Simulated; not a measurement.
# Fe2N (Pbcn): which magnetic order lies lowest

Aim: at the geometry relaxed with parallel moments, start Fe2N (Pbcn) in several magnetic orders and compare their energies.

Computed with an electronic-structure code (DFT PBE, scalar-relativistic, plane waves, PAW, unless a step's input says otherwise).

## Step 1: The structure to begin with

It takes space group Pbcn (No. 60, orthorhombic). The conventional cell has a = 4.331 Å, b = 5.458 Å, c = 4.736 Å, α = 90.00°, β = 90.00°, γ = 90.00°. Around Fe (site symmetry 1) lie 3 N at 1.87 to 1.95 Å. Around N (site symmetry 2) lie 6 Fe at 1.87 to 1.95 Å.

Coordinates:

```cif
data_structure
_symmetry_space_group_name_H-M 'Pbcn'
_symmetry_Int_Tables_number 60
_cell_length_a 4.3310
_cell_length_b 5.4584
_cell_length_c 4.7364
_cell_angle_alpha 90.000
_cell_angle_beta 90.000
_cell_angle_gamma 90.000
_cell_volume 111.97
loop_
_atom_site_label
_atom_site_type_symbol
_atom_site_symmetry_multiplicity
_atom_site_Wyckoff_symbol
_atom_site_fract_x
_atom_site_fract_y
_atom_site_fract_z
_atom_site_occupancy
Fe1 Fe 8 d 0.25124 0.12691 0.08484 1
N1 N 4 c 0.50000 0.13481 0.75000 1
```

This cell comes from an earlier session at PBE: 9.331 Å³/atom at 0.00 GPa, on a 8×6×8 mesh.

## Step 2: Antiferromagnetic, in the cell as typed

Contents of input.yaml:

```yaml
crystal:
  lattice:
    - [4.3309525612, 0.0, 0.0]
    - [0.0, 5.4584280776, 0.0]
    - [0.0, 0.0, 4.7364311972]
  atoms:
    - { symbol: Fe, position: [0.2512424477, 0.1269066059, 0.0848375881], spin: 2.5 }
    - { symbol: Fe, position: [0.7512424477, 0.3730933941, 0.9151624119], spin: -2.5 }
    - { symbol: Fe, position: [0.2487575523, 0.3730933941, 0.5848375881], spin: -2.5 }
    - { symbol: Fe, position: [0.7487575523, 0.1269066059, 0.4151624119], spin: 2.5 }
    - { symbol: Fe, position: [0.2512424477, 0.8730933941, 0.5848375881], spin: -2.5 }
    - { symbol: Fe, position: [0.7512424477, 0.6269066059, 0.4151624119], spin: 2.5 }
    - { symbol: Fe, position: [0.2487575523, 0.6269066059, 0.0848375881], spin: 2.5 }
    - { symbol: Fe, position: [0.7487575523, 0.8730933941, 0.9151624119], spin: -2.5 }
    - { symbol: "N", position: [0.5, 0.1348103767, 0.75] }
    - { symbol: "N", position: [0.0, 0.3651896233, 0.25] }
    - { symbol: "N", position: [0.5, 0.8651896233, 0.25] }
    - { symbol: "N", position: [0.0, 0.6348103767, 0.75] }
basis:
  ecutwfc: 420
  ecutrho_ratio: 4
kpoints:
  mp_grid: { grid: [8, 6, 8] }
hamiltonian:
  xc: pbe
scf:
  occupations: { method: gaussian, width: 0.05 }
  lower_state_search: "off"
output:
  forces: true
  stress: true
  eigenvalues: true
  populations: true
magnetization:
  spin_polarized: true
```

Run with:

```console
> dft run input.yaml --threads 4 --pin off --max-ram 10240MiB --backend cpu --events-out ev --progress --plain --runs-dir out
```

The program printed:

```text
Warning: RAYON_NUM_THREADS=4 ignored (pool sized by the plan → 4); use --threads N
Engine: dft, x86_64-unknown-linux-gnu
Pseudopotentials: kind: paw
Pseudopotential: Fe, paw, valence charge 16, recommended cutoff 420 eV (normal), Fe.paw
Pseudopotential: N, paw, valence charge 5, recommended cutoff 420 eV (normal), N.paw
Functional definition: PBE
  parameter kappa = 0.804
  parameter beta = 0.06672455060314922
  exchange = pbe_x(kappa = kappa, mu = beta*pi^2/3)
  correlation = pbe_c(beta = beta)
Crystal: 12 atoms, lattice volume = 111.970 Å³
Basis set: ecut = 420 eV, 2179 PW (Γ), exchange–correlation on 60×80×64 points (8 copies of the dense FFT grid, shifted against one another)
Bands: 101, of which v1, the nominal top of the filled ones, is band 74 counted from 1 (73 counted from 0)
Symmetry: 4 space group operations
Space group: Pnc2 (ITA 30), of the structure as read, at distance tolerance 4.8e-5 Å
Magnetic group: BNS 60.420 (UNI 518), of the structure as read, at distance tolerance 4.8e-5 Å
k-points: 100 of 384 (time reversal used)
Non-local potential: Fe, projectors of the file, l = 0: 3, l = 1: 2, l = 2: 3, l = 3: 1
Non-local potential: N, projectors of the file, l = 0: 2, l = 1: 2, l = 2: 1
PAW form: soft (Blöchl's): semilocal exchange-correlation on the pseudo side does not see the compensation charge
PAW one-centre angular grid: Fe, 590 points (default); XC on 64 Gauss nodes
PAW one-centre angular grid: N, 110 points (default); XC on 64 Gauss nodes
Initial density: superposition of atomic densities (chi_scale 0.1, normalization cell, long waves kept (reshape's long-wave potential 0.00 eV rms))
Starting moments: Σ|m| = 20 μB on 8 of 12 sites
Starting magnetic order: antiferromagnet; an inversion exchanges its spin sublattices: spin-degenerate at every k-point
Initial wavefunctions: pseudopotential atomic-orbital guess
Functional: x = pbe(κ = 0.804, μ = 0.2195149727645171), c = pbe(β = 0.06672455060314922)
iter 1 solved again at ethr=1.77e-3 eV; its pass at ethr=3.10e-3 eV (dr2=2.63e0 eV) is discarded
SCF iter   1: F=—  HF=-37379.405309 eV  |F-HF|=—  |Δ(HF+E_count)|=         —  Δρ=5.30e-2 (↑5.30e-2 ↓5.30e-2)  dr2=2.61e0  dr2_m=1.74e0  M=-0.000 μB ∫|m|=15.831 μB  β_m=0.30  ethr=1.77e-3  ⟨swp⟩=1.9  Hψ=87460  notcnv=0
preconditioner: auto → Kerker (q_TF=auto, 2.858 Å⁻¹)  [metal: Δε(μ)=0.011 eV  Ē_g=9.173 eV  σ=0.050 eV  W_gap=0.13  n_scr=38 (ndim 8)  ℏωp=32.2 eV  f_vac=0.000  D(μ)=14.64/eV (n_scr^D=224)]
spin=Collinear: Kerker preconditioning applied to the charge; magnetization (m = ρ↑ − ρ↓) channel mixes plain (no charge-response kernel on spin).
SCF iter   2: F=—  HF=-37379.230291 eV  |F-HF|=—  |Δ(HF+E_count)|=   1.75e-1  Δρ=3.84e-2 (↑3.84e-2 ↓3.84e-2)  dr2=5.99e-1  dr2_m=1.07e0  M=0.000 μB ∫|m|=15.730 μB  β_m=0.30  ethr=1.76e-3  ⟨swp⟩=2.2  Hψ=29545  notcnv=0
SCF iter   3: F=—  HF=-37379.380038 eV  |F-HF|=—  |Δ(HF+E_count)|=   1.50e-1  Δρ=2.94e-2 (↑2.94e-2 ↓2.94e-2)  dr2=2.74e-1  dr2_m=7.09e-1  M=-0.000 μB ∫|m|=15.534 μB  β_m=0.30  ethr=4.05e-4  ⟨swp⟩=2.0  Hψ=24756  notcnv=0  defer=3746
SCF iter   4: F=—  HF=-37379.476858 eV  |F-HF|=—  |Δ(HF+E_count)|=   9.68e-2  Δρ=2.12e-2 (↑2.12e-2 ↓2.12e-2)  dr2=2.44e-2  dr2_m=4.47e-1  M=0.000 μB ∫|m|=15.363 μB  β_m=0.30  ethr=1.85e-4  ⟨swp⟩=3.0  Hψ=30168  notcnv=0  defer=3756
SCF iter   5: F=—  HF=-37379.556709 eV  |F-HF|=—  |Δ(HF+E_count)|=   7.99e-2  Δρ=1.79e-2 (↑1.78e-2 ↓1.79e-2)  dr2=5.28e-3  dr2_m=3.24e-1  M=-0.002 μB ∫|m|=15.159 μB  β_m=0.30  ethr=1.65e-5  ⟨swp⟩=2.0  Hψ=30159  notcnv=0  defer=3756
SCF iter   6: F=—  HF=-37379.608560 eV  |F-HF|=—  |Δ(HF+E_count)|=   5.19e-2  Δρ=1.54e-2 (↑1.54e-2 ↓1.51e-2)  dr2=1.81e-3  dr2_m=2.38e-1  M=0.006 μB ∫|m|=14.981 μB  β_m=0.30  ethr=3.57e-6  ⟨swp⟩=2.2  Hψ=29196  notcnv=0  defer=3756
SCF iter   7: F=—  HF=-37379.642197 eV  |F-HF|=—  |Δ(HF+E_count)|=   3.36e-2  Δρ=1.42e-2 (↑1.23e-2 ↓1.42e-2)  dr2=5.39e-3  dr2_m=1.80e-1  M=-0.035 μB ∫|m|=14.818 μB  β_m=0.30  ethr=1.22e-6  ⟨swp⟩=2.5  Hψ=33725  notcnv=0  defer=3756
SCF iter   8: F=—  HF=-37379.664830 eV  |F-HF|=—  |Δ(HF+E_count)|=   2.26e-2  Δρ=1.16e-2 (↑1.15e-2 ↓1.16e-2)  dr2=1.94e-4  dr2_m=1.37e-1  M=-0.009 μB ∫|m|=14.668 μB  β_m=0.30  ethr=1.22e-6  ⟨swp⟩=2.0  Hψ=27514  notcnv=0  defer=3756
SCF iter   9: F=—  HF=-37379.680981 eV  |F-HF|=—  |Δ(HF+E_count)|=   1.62e-2  Δρ=1.02e-2 (↑1.02e-2 ↓1.02e-2)  dr2=3.18e-4  dr2_m=1.07e-1  M=-0.006 μB ∫|m|=14.529 μB  β_m=0.30  ethr=1.31e-7  ⟨swp⟩=2.0  Hψ=31500  notcnv=0  defer=3756
[... 2 lines left out ...]
Mixer restart at iter 11: flushing history
spin-set hold released at iteration 11 (site moments contracting): the magnetisation degrees of freedom join the quasi-Newton model from the next iteration; the mixer history was flushed
SCF iter  12: F=—  HF=-37379.709709 eV  |F-HF|=—  |Δ(HF+E_count)|=   7.21e-3  Δρ=7.38e-3 (↑7.22e-3 ↓7.38e-3)  dr2=8.86e-4  dr2_m=5.41e-2  M=-0.009 μB ∫|m|=14.173 μB  β_m=0.27  ethr=1.31e-7  ⟨swp⟩=2.0  Hψ=32343  notcnv=0  defer=3734
SCF iter  13: F=—  HF=-37379.729933 eV  |F-HF|=—  |Δ(HF+E_count)|=   2.02e-2  Δρ=7.76e-3 (↑7.76e-3 ↓2.25e-3)  dr2=4.21e-2  dr2_m=2.45e-2  M=0.097 μB ∫|m|=13.789 μB  β_m=0.40  ethr=1.31e-7  ⟨swp⟩=2.9  Hψ=39474  notcnv=0  defer=3728
SCF iter  14: F=—  HF=-37379.741539 eV  |F-HF|=—  |Δ(HF+E_count)|=   1.16e-2  Δρ=2.19e-3 (↑9.67e-4 ↓2.19e-3)  dr2=5.40e-3  dr2_m=1.72e-3  M=-0.039 μB ∫|m|=13.219 μB  β_m=0.54  ethr=1.31e-7  ⟨swp⟩=3.0  Hψ=41543  notcnv=0  defer=3771
SCF iter  15: F=—  HF=-37379.743343 eV  |F-HF|=—  |Δ(HF+E_count)|=   1.80e-3  Δρ=8.48e-4 (↑7.35e-4 ↓8.48e-4)  dr2=1.59e-4  dr2_m=5.70e-4  M=-0.007 μB ∫|m|=13.089 μB  β_m=0.77  ethr=1.31e-7  ⟨swp⟩=2.4  Hψ=31393  notcnv=0  defer=3771
SCF iter  16: F=—  HF=-37379.744715 eV  |F-HF|=—  |Δ(HF+E_count)|=   1.37e-3  Δρ=8.23e-4 (↑5.36e-4 ↓8.23e-4)  dr2=1.36e-3  dr2_m=8.61e-5  M=-0.012 μB ∫|m|=12.949 μB  β_m=0.62  ethr=1.07e-7  ⟨swp⟩=3.0  Hψ=32726  notcnv=0  defer=3771
SCF iter  17: F=—  HF=-37379.744600 eV  |F-HF|=—  |Δ(HF+E_count)|=   1.15e-4  Δρ=1.53e-4 (↑1.53e-4 ↓1.53e-4)  dr2=6.03e-6  dr2_m=1.79e-5  M=-0.002 μB ∫|m|=12.902 μB  β_m=0.81  ethr=1.07e-7  ⟨swp⟩=2.0  Hψ=30892  notcnv=0  defer=3771
SCF iter  18: F=—  HF=-37379.744686 eV  |F-HF|=—  |Δ(HF+E_count)|=   8.63e-5  Δρ=6.92e-5 (↑6.92e-5 ↓6.91e-5)  dr2=2.34e-6  dr2_m=2.93e-6  M=-0.003 μB ∫|m|=12.893 μB  β_m=0.91  ethr=4.07e-9  ⟨swp⟩=2.0  Hψ=32707  notcnv=0  defer=3825
SCF iter  19: F=—  HF=-37379.744695 eV  |F-HF|=—  |Δ(HF+E_count)|=   8.36e-6  Δρ=2.92e-5 (↑2.49e-5 ↓2.92e-5)  dr2=6.68e-7  dr2_m=4.85e-7  M=-0.002 μB ∫|m|=12.888 μB  β_m=0.95  ethr=1.58e-9  ⟨swp⟩=2.0  Hψ=31321  notcnv=0  defer=3825
SCF iter  20: F=-37379.744696 eV  HF=-37379.744696 eV  |F-HF|=1.71e-8  |Δ(HF+E_count)|=   9.37e-7  Δρ=9.81e-6 (↑9.81e-6 ↓8.93e-6)  dr2=6.47e-8  dr2_m=4.87e-8  M=-0.003 μB ∫|m|=12.890 μB  ethr=6.76e-11  ⟨swp⟩=7.9  Hψ=98226  notcnv=0
SCF 1 converged in 20 iterations: F = -37379.744696 eV  dr2 = 6.47e-8
SCF converged after 20 iterations
Magnetization: -0.0027 μB (73.9986 up, 74.0014 down)
Absolute magnetization: 12.8974 μB (∫|ρ↑−ρ↓|, with the PAW one-centre terms)
Spin contamination: 4.9902 ħ² per cell (⟨S²⟩ above its minimum at these occupations)
Per-site moments (μB) at R_I (Å): [(1.373900691052044, 0.7703550012084419), (-1.3745487777611427, 0.770355001208442), (-1.3745487777611423, 0.7703550012084419), (1.3739006910520437, 0.7703550012084419), (-1.3745487777611431, 0.7703550012084421), (1.3739006910520437, 0.7703550012084419), (1.3739006910520455, 0.7703550012084419), (-1.3745487777611434, 0.7703550012084422), (0.02038709066294377, 0.7703550012084419), (-0.020356741117129012, 0.7703550012084419), (-0.020356741117129193, 0.7703550012084419), (0.020387090662944057, 0.7703550012084421)]
Free energy (F): -37379.744696 eV
Harris-Foulkes:  -37379.744696 eV  (|F-HF|=1.71e-8)
Internal energy: -37379.723298 eV  (E = F + TS)
E sigma→0 (E₀):  -37379.733997 eV
Entropy (-TS):   -0.021398 eV (-1.783 meV/atom)
Fermi energy:    18.414495 eV
--- Per-component energies (eV) ---
  E_band       = -1636.722268
  E_kinetic    = 3342.063760
  E_local      = -17832.864929  (includes V_loc(G=0)·N_el)
  E_nonlocal   = 1930.812881
  E_hartree    = 7450.830821
  E_xc         = -1185.301245
  E_vxc        = -1523.276863  (∫ρ·V_xc dr)
  E_paw        = -11433.097000  (= ΣΔE_a)
  E_vpaw       = -2455.107162  (= ΣTr[D̂ρ^β])
  E_aug_tail   = 0.007959  (compensation charges beyond the density's cutoff)
  E_ewald      = -19652.175545
  E_smearing   = -0.021398  (= −TS)
  E_closure    = -0.000000  (closes the sum)
  Σ components = -37379.744696   (vs F -37379.744696, Δ=0.00e0)
--- Forces (eV/Å), atoms counted from 1 ---
  atom   1  Fe     0.39520558    -0.28350054     0.10574218
  atom   2  Fe     0.39513566     0.28340447    -0.10586620
  atom   3  Fe    -0.39513566     0.28340447     0.10586620
  atom   4  Fe    -0.39520558    -0.28350054    -0.10574218
  atom   5  Fe     0.39513566     0.28340447     0.10586620
  atom   6  Fe     0.39520558    -0.28350054    -0.10574218
  atom   7  Fe    -0.39520558    -0.28350054     0.10574218
  atom   8  Fe    -0.39513566     0.28340447    -0.10586620
  atom   9  N      0.00000000    -0.00584511     0.00000000
  atom  10  N     -0.00000000     0.00603423     0.00000000
  atom  11  N     -0.00000000     0.00603423     0.00000000
  atom  12  N      0.00000000    -0.00584511     0.00000000
  max |Σ_I F_I| component: 6.06e-6 eV/Å
--- Stress (GPa, compression-positive) ---
        1.438733       0.000000       0.000000
        0.000000       2.173015       0.000000
        0.000000       0.000000      -1.474449
  P = ⅓ Tr σ = 0.7124 GPa (7.124 kbar)
--- Band table (eV; the first three rows and the last of 200) ---
  k-point 0 ↑: bands = ["-69.7546", "-69.7447", "-69.7416", "-69.7321", "-68.0112", "-68.0012", "-67.9979", "-67.9879", "-36.1337", "-36.1107", "-36.0711", "-36.0523", "-35.9004", "-35.8814", "-35.8610", "-35.8343", "-35.5870", "-35.5460", "-35.5171", "-35.4849", "-34.4551", "-34.4080", "-34.3973", "-34.3471", "-34.1853", "-34.1625", "-34.1498", "-34.1251", "-33.8809", "-33.8319", "-33.8241", "-33.7838", "0.3497", "1.8602", "1.8817", "1.9673", "9.6338", "10.1826", "10.2467", "11.0602", "11.2580", "11.6935", "11.6939", "12.2141", "12.2180", "12.2507", "12.3718", "12.7968", "13.4036", "14.5069", "14.7757", "15.0362", "15.2310", "15.4250", "15.4755", "15.5355", "15.8535", "16.2586", "16.4044", "16.5312", "16.5518", "16.6348", "16.7371", "16.8898", "16.8926", "17.0105", "17.1352", "17.2422", "17.9768", "18.0017", "18.1003", "18.2089", "18.5408", "18.5566", "18.5873", "18.9612", "19.0204", "19.0394", "19.1023", "19.1623", "19.5090", "19.7247", "19.8670", "19.9989", "20.0385", "20.3921", "20.5012", "20.5641", "21.2010", "21.7669", "23.4495", "24.1503", "25.0939", "26.4386", "27.1360", "27.6525", "27.6737", "28.2995", "28.5315", "28.6128", "29.2521"]
[... 3 lines left out ...]
--- Löwdin populations: 12 sites ---
  site symbol       q [e]    m [muB]
     0     Fe     15.5234     1.5217
     1     Fe     15.5233    -1.5223
     2     Fe     15.5233    -1.5223
     3     Fe     15.5234     1.5217
     4     Fe     15.5233    -1.5223
     5     Fe     15.5234     1.5217
     6     Fe     15.5234     1.5217
     7     Fe     15.5233    -1.5223
     8      N      5.6196     0.0160
     9      N      5.6196    -0.0160
    10      N      5.6196    -0.0160
    11      N      5.6196     0.0160
  spilling = 0.009020 (of n_electrons = 148.000000)
```

It took 4.6 min on 4 threads of Intel Xeon at 2.50GHz (Skylake/Cascade Lake), shared host; peak memory 1.8 GiB.

Read off: volume 9.331 Å³/atom, pressure 0.71 GPa, a metal on this mesh, moments in the atoms' spheres Fe 1.37, -1.37 μB.

In this order, neighbours among magnetic atoms: 4 of 12 parallel, 6 of 6 parallel (shell by shell, nearest first).

(Continued in part 2 of 4.)
